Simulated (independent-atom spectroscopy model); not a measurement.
**SrBe₃O₄: microprobe k-ratios**

Material: SrBe₃O₄, density 3.632 g/cm³ (from a cell in the Crystallography Open Database). Simulated microprobe data: single-scattering Monte Carlo (8000 tracks, Dirac elastic cross sections, Joy-Luo stopping), k-ratios against notional pure-element standards, absorption on the way out, no fluorescence or Coster-Kronig feeding. H to Be give no line. Absorption of lines under 1 keV comes from tables that are poor there, so their k-ratios are uncertain by tens of per cent; lines near an edge of the matrix are ill-defined too.

Beam 20 keV at normal incidence, take-off angle 40°.

```
 line  mass share (%)  k-ratio  k / mass fraction  escaping fraction  mean depth (nm)
Sr Lα            49.0    0.430               0.88               0.72              830
 O Kα            35.8   0.0939               0.26               0.12              890
```

Run: 0.72 s of CPU time on 1 thread of Intel(R) Xeon(R) Processor @ 2.60GHz (shared host), peak memory 0.87 GiB. The time includes the standards where they had not yet been cached.
